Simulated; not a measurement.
The system is Cu3N.

```
CELL_PARAMETERS angstrom
3.80700 0.00000 0.00000
0.00000 3.80700 0.00000
0.00000 0.00000 3.80700
ATOMIC_POSITIONS crystal
Cu 0.00000 0.00000 0.50000
Cu 0.00000 0.50000 0.00000
Cu 0.50000 0.00000 0.00000
N 0.00000 0.00000 0.00000
```

Base run:

- Program: an electronic-structure code
- Functional: HF
- Potentials or basis: built-in PAW
- Cutoff: 420 eV (not typed: the program's choice for these potentials)
- k mesh: 4 × 4 × 4
- Occupations: fermi-dirac, width 0.05 eV
- Spin: no spin polarisation

Its results: band gap on the k mesh 7.30 eV, indirect (least direct gap 8.36 eV); pressure 14.3 GPa.

**Question.** The run is repeated on the same cell with these changes: functional from HF to PBEsol0. What comes out?

**Answer.** Band gap on the k mesh 1.56 eV, indirect (least direct gap 2.31 eV); pressure -2.8 GPa.

Caveats: the PAW data sets come from PBE, with cores solved anew for the run's functional, which leaves a small shift of forces and pressure; the thresholds are loose for stress.

Wall-clock times with 4 atoms in the input: HF band structure, 6.7 min; PBEsol0 band structure, 10 min. They ran on 2 threads of Intel Xeon at 2.5 GHz (Skylake/Cascade Lake). This isn't a like-for-like benchmark. The hosts were shared, so the times are rough. The program was a development build.
